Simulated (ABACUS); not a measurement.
# LaSb (Fm-3m) in ABACUS: reference runs

How does LaSb come out in PBEsol? The cell is run as given and disturbed.

Program: ABACUS 3.10.1. These are calculated values, not measurements. Logs are shortened: lines on timing, memory, paths and dates and some standing lists are left out, and cuts for length are marked.

**1. Starting point**

The structure is cubic, space group Fm-3m (No. 225). Conventional cell: a = 6.490 Å, b = 6.490 Å, c = 6.490 Å, α = 90.00°, β = 90.00°, γ = 90.00°. La (site symmetry m-3m) is surrounded by 6 Sb at 3.25 Å. Sb (site symmetry m-3m) has 6 La at 3.25 Å as nearest neighbours.

**2. Single point, PBEsol**

Contents of INPUT:

```
INPUT_PARAMETERS
suffix              LaSb
calculation         scf
basis_type          pw
pseudo_dir          ./
symmetry            1
dft_functional      pbesol
ecutwfc             111
pseudo_rcut         7
nspin               1
nbands              17
ks_solver           dav
smearing_method     fd
smearing_sigma      0.00367493
scf_thr             1e-08
scf_nmax            100
mixing_type         broyden
mixing_beta         0.7
cal_force           1
cal_stress          1
kpar                4
```

Contents of STRU:

```
ATOMIC_SPECIES
La 138.9055 La.upf
Sb 121.7600 Sb.upf

LATTICE_CONSTANT
1.8897261246

LATTICE_VECTORS
0.0000000000 3.2450000000 3.2450000000
3.2450000000 0.0000000000 3.2450000000
3.2450000000 3.2450000000 0.0000000000

ATOMIC_POSITIONS
Direct

La
0.0
1
0.0000000000 0.0000000000 0.0000000000 1 1 1

Sb
0.0
1
0.5000000000 0.5000000000 0.5000000000 1 1 1
```

Contents of KPT:

```
K_POINTS
0
Gamma
7 7 7 0 0 0
```

Potentials or basis: PseudoDojo NC SR 0.4.1 PBEsol standard, plane waves.

Run with:

```bash
$ OMP_NUM_THREADS=1 mpirun -np 4 abacus > log
```

running log:

```text
ABACUS v3.10.1

               Atomic-orbital Based Ab-initio Computation at UStc

 ------------------------------------------------------------------------------------

 READING GENERAL INFORMATION
                           global_out_dir = OUT.LaSb/
                           global_in_card = INPUT
                               pseudo_dir = ./
                              orbital_dir =
                                    DSIZE = 4
                                    GSIZE = 1

 READING UNITCELL INFORMATION
                                    ntype = 2
                  lattice constant (Bohr) = 1.88973
              lattice constant (Angstrom) = 1

 READING ATOM TYPE 1
                               atom label = La
                      L=0, number of zeta = 1
                      L=1, number of zeta = 1
                      L=2, number of zeta = 1
             number of atom for this type = 1

 READING ATOM TYPE 2
                               atom label = Sb
                      L=0, number of zeta = 1
                      L=1, number of zeta = 1
                      L=2, number of zeta = 1
             number of atom for this type = 1

                        TOTAL ATOM NUMBER = 2
DIRECT COORDINATES
    atom                   x                   y                   z     mag                  vx                  vy                  vz
taud_La1            0.0000000000        0.0000000000        0.0000000000  0.0000        0.0000000000        0.0000000000        0.0000000000
taud_Sb1            0.5000000000        0.5000000000        0.5000000000  0.0000        0.0000000000        0.0000000000        0.0000000000

                          Volume (Bohr^3) = 461.18
                             Volume (A^3) = 68.3398

 Lattice vectors: (Cartesian coordinate: in unit of a_0)
                   +0              +3.245              +3.245
               +3.245                  +0              +3.245
               +3.245              +3.245                  +0
 Reciprocal vectors: (Cartesian coordinate: in unit of 2 pi/a_0)
            -0.154083           +0.154083           +0.154083
            +0.154083           -0.154083           +0.154083
            +0.154083           +0.154083           -0.154083
 The esolver type has been set to : ksdft_pw

                PAO radial cut off (Bohr) = 7

 Read in pseudopotential file is La.upf
                     pseudopotential type = NC
          exchange-correlation functional = PBESOL
                 nonlocal core correction = 1
                        valence electrons = 11
                                     lmax = 3
                           number of zeta = 4
                     number of projectors = 8
                           L of projector = 0
                           L of projector = 0
                           L of projector = 1
                           L of projector = 1
                           L of projector = 2
                           L of projector = 2
                           L of projector = 3
                           L of projector = 3
                PAO radial cut off (Bohr) = 7

 Read in pseudopotential file is Sb.upf
                     pseudopotential type = NC
          exchange-correlation functional = PBESOL
                 nonlocal core correction = 1
                        valence electrons = 15
                                     lmax = 2
                           number of zeta = 3
[... 5 lines left out ...]
                           L of projector = 2
                           L of projector = 2
     initial pseudo atomic orbital number = 19

 SETUP THE ELECTRONS NUMBER
            electron number of element La = 11
      total electron number of element La = 11
            electron number of element Sb = 15
      total electron number of element Sb = 15
            AUTOSET number of electrons:  = 26
                           occupied bands = 13
                                   NBANDS = 17
                                   NLOCAL = 18

%%%%%%%%%%%%%%%%%%%%%%%%%%%%%%%%%%%%%%%%%%%%%%%%%%%%%%%%%%%%%%%%%%%%%%%%%%%%%%%%%%%%%%%%%%%%%%%%%%%%%%%%%%
 Warning: the number of valence electrons in pseudopotential > 3 for La: [Xe] 5d1 6s2
 Warning: the number of valence electrons in pseudopotential > 5 for Sb: [Kr] 4d10 5s2 5p3
 Pseudopotentials with additional electrons can yield (more) accurate outcomes, but may be less efficient.
 If you're confident that your chosen pseudopotential is appropriate, you can safely ignore this warning.
%%%%%%%%%%%%%%%%%%%%%%%%%%%%%%%%%%%%%%%%%%%%%%%%%%%%%%%%%%%%%%%%%%%%%%%%%%%%%%%%%%%%%%%%%%%%%%%%%%%%%%%%%%

 SETUP THE PLANE WAVE BASIS
 energy cutoff for charge/potential (unit:Ry) = 444
            fft grid for charge/potential = [ 60, 60, 60 ]
                        fft grid division = [ 1, 1, 1 ]
        big fft grid for charge/potential = [ 60, 60, 60 ]
                                     nbxx = 216000
                                     nrxx = 216000

 SETUP PLANE WAVES FOR CHARGE/POTENTIAL
                    number of plane waves = 72929
                         number of sticks = 2299

 PARALLEL PW FOR CHARGE/POTENTIAL
     PROC   COLUMNS(POT)             PW
        1           2299          72929
 --------------- sum -------------------
        1           2299          72929
                            number of |g| = 567
                                  max |g| = 40.1471
                                  min |g| = 0

----------- Double Check Mixing Parameters Begin ------------
mixing_type: broyden
mixing_beta: 0.7
mixing_gg0: 1
mixing_gg0_min: 0.1
mixing_ndim: 8
----------- Double Check Mixing Parameters End ------------

 LATTICE VECTORS: (CARTESIAN COORDINATE: IN UNIT OF A0)
                   +0              +3.245              +3.245
               +3.245                  +0              +3.245
               +3.245              +3.245                  +0
                       right hand lattice = 1
                                   NORM_A = 4.58912
                                   NORM_B = 4.58912
                                   NORM_C = 4.58912
                           ALPHA (DEGREE) = 60
                           BETA  (DEGREE) = 60
                           GAMMA (DEGREE) = 60

 The lattice vectors have been changed (STRU_SIMPLE.cif)

(for optimal symmetric configuration:)
                             BRAVAIS TYPE = 3
                     BRAVAIS LATTICE NAME = 03. Cubic F (face-centered)
                                    ibrav = 3
                                    IBRAV = 3
                                  BRAVAIS = FACE CENTERED CUBIC
                       LATTICE CONSTANT A = 6.49
Original cell was already a primitive cell.
                        ROTATION MATRICES = 48
              PURE POINT GROUP OPERATIONS = 48
                   SPACE GROUP OPERATIONS = 48
                              POINT GROUP = O_h
               POINT GROUP IN SPACE GROUP = O_h

 SETUP K-POINTS
                                    nspin = 1
                   Input type of k points = Monkhorst-Pack(Gamma)
                                   nkstot = 343
                       right hand lattice = 1
(for reciprocal lattice: )
                             BRAVAIS TYPE = 2
                     BRAVAIS LATTICE NAME = 02. Cubic I (body-centered)
                                    ibrav = 2
                       right hand lattice = 1
(for k-lattice: )
                             BRAVAIS TYPE = 2
                     BRAVAIS LATTICE NAME = 02. Cubic I (body-centered)
                                    ibrav = 2
                       right hand lattice = 1
                        ROTATION MATRICES = 48
                               nkstot_ibz = 20
K-POINTS REDUCTION ACCORDING TO SYMMETRY
     IBZ    DIRECT_X    DIRECT_Y    DIRECT_Z  WEIGHT  ibz2bz
       1  0.00000000  0.00000000  0.00000000  0.0029       0
       2  0.14285714  0.14285714  0.14285714  0.0233       1
       3  0.28571429  0.28571429  0.28571429  0.0233       2
       4  0.42857143  0.42857143  0.42857143  0.0233       3
       5  0.14285714  0.14285714  0.00000000  0.0175       8
       6  0.28571429  0.14285714  0.28571429  0.0700       9
[... 12 lines left out ...]
      19 -0.42857143  0.42857143  0.14285714  0.0700      74
      20 -0.28571429  0.42857143  0.28571429  0.0700      75

                               nkstot now = 20
[... K-POINTS DIRECT COORDINATES: 20 rows ...]

           k-point number in this process = 5
       minimum distributed K point number = 5
[... stars of the k points ...]

[... K-POINTS CARTESIAN COORDINATES: 5 rows ...]

[... K-POINTS DIRECT COORDINATES: 5 rows ...]

 SETUP PLANE WAVES FOR WAVE FUNCTIONS
     energy cutoff for wavefunc (unit:Ry) = 111
              fft grid for wave functions = [ 60, 60, 60 ]
                    number of plane waves = 10081
                         number of sticks = 613

 PARALLEL PW FOR WAVE FUNCTIONS
     PROC   COLUMNS(POT)             PW
        1            613          10081
 --------------- sum -------------------
        1            613          10081

 SETUP NONLOCAL PSEUDOPOTENTIALS IN PLANE WAVE BASIS
 La non-local projectors:
 projector 1 L=0
 projector 2 L=0
 projector 3 L=1
 projector 4 L=1
 projector 5 L=2
 projector 6 L=2
 projector 7 L=3
 projector 8 L=3
 Sb non-local projectors:
 projector 1 L=0
 projector 2 L=0
 projector 3 L=1
 projector 4 L=1
 projector 5 L=2
 projector 6 L=2
      TOTAL NUMBER OF NONLOCAL PROJECTORS = 50

 Init Non-Local PseudoPotential table :
 Init Non-Local-Pseudopotential done.

                                     npwx = 9185

 Make real space PAO into reciprocal space.
       max mesh points in Pseudopotential = 701
     dq(describe PAO in reciprocal space) = 0.01
                                    max q = 1269

 number of pseudo atomic orbitals for La is 4
WARNING: norm of atomic wavefunction # 2 of atomic type La is 0.999998, renormalized
WARNING: norm of atomic wavefunction # 3 of atomic type La is 0.993414, renormalized
WARNING: norm of atomic wavefunction # 4 of atomic type La is 0.969023, renormalized

 number of pseudo atomic orbitals for Sb is 3
WARNING: norm of atomic wavefunction # 2 of atomic type Sb is 0.999934, renormalized
WARNING: norm of atomic wavefunction # 3 of atomic type Sb is 0.99707, renormalized

 -------------------------------------------
[... 5 lines left out ...]

 Notice: Threshold on eigenvalues was too large.
 hsover_error=0.26 > DRHO=0.0451533
 Origin diag ethr = 0.01
 New diag ethr = 0.000173666

 Density error is 0.0380402137941
                          Error Threshold = 0.000173666414059
----------------------------------------------------------
     Energy           Rydberg                 eV
----------------------------------------------------------
 E_KohnSham     -251.9676897465      -3428.1962924480
 E_Harris       -251.6401217528      -3423.7395012523
 E_Fermi        0.7096331846         9.6550548005
----------------------------------------------------------
[... 63 lines left out ...]
 Density error is 1.54104424296e-10
                          Error Threshold = 8.1321091227e-11
----------------------------------------------------------
     Energy           Rydberg                 eV
----------------------------------------------------------
 E_KohnSham     -251.9757943296      -3428.3065609581
 E_KS(sigma->0) -251.9756977033      -3428.3052462899
 E_Harris       -251.9758225336      -3428.3069446937
 E_band         -15.3746795289       -209.1832465167
 E_one_elec     -87.9660806097       -1196.8399270187
 E_Hartree      56.3630673252        766.8588723799
 E_xc           -61.7030712396       -839.5133529584
 E_Ewald        -158.6695165529      -2158.8095240245
 E_entropy(-TS) -0.0001932526        -0.0026293364
 E_descf        0.0000000000         0.0000000000
 E_exx          0.0000000000         0.0000000000
 E_Fermi        0.7154303063         9.7339286870
----------------------------------------------------------

 charge density convergence is achieved
 final etot is -3428.306561 eV
 EFERMI = 9.733928687 eV

 STATE ENERGY(eV) AND OCCUPATIONS    NSPIN == 1
 1/5 kpoint (Cartesian) = 0.0000 0.0000 0.0000 (9185 pws)
       1       -22.6956     0.00583090
       2       -17.8716     0.00583090
       3       -17.8716     0.00583090
       4       -17.8427     0.00583090
       5       -17.8427     0.00583090
       6       -17.8427     0.00583090
[... 9 lines left out ...]
      16        11.7839    9.12102e-21
      17        12.9092    1.53407e-30
[... 60 lines left out ...]
       2       -17.8723      0.0349854
       3       -17.8714      0.0349854
       4       -17.8428      0.0349854
       5       -17.8421      0.0349854
       6       -17.8421      0.0349854
[... 9 lines left out ...]
      16        11.5737    3.66398e-18
      17        11.9167    3.84333e-21

------------------------------------------------------------------------------------------
 TOTAL-FORCE (eV/Angstrom)
------------------------------------------------------------------------------------------
                       La1         0.0000000000         0.0000000000         0.0000000000
                       Sb1         0.0000000000         0.0000000000         0.0000000000
------------------------------------------------------------------------------------------

----------------------------------------------------------------
 TOTAL-STRESS (KBAR)
----------------------------------------------------------------
        -9.8512834230         0.0000000000        -0.0000000000
         0.0000000000        -9.8512834230        -0.0000000000
         0.0000000000        -0.0000000000        -9.8512834230
----------------------------------------------------------------
 TOTAL-PRESSURE: -9.851283 KBAR

 --------------------------------------------
 !FINAL_ETOT_IS -3428.3065609581121862 eV
 --------------------------------------------
```

Run time: 21 s. Hardware: 4 MPI ranks of Intel Xeon Platinum 8488C (Sapphire Rapids), shared host; peak memory 0.68 GiB.

What came out:

```yaml
Free_energy: -3428.3066 eV
Pressure: -1.0 GPa
Band_gap_on_the_k_mesh: none (metal or under the smearing width)
```

Spin-orbit coupling is left out, which matters for the levels of La, Sb.

[end of part 1 of 2]
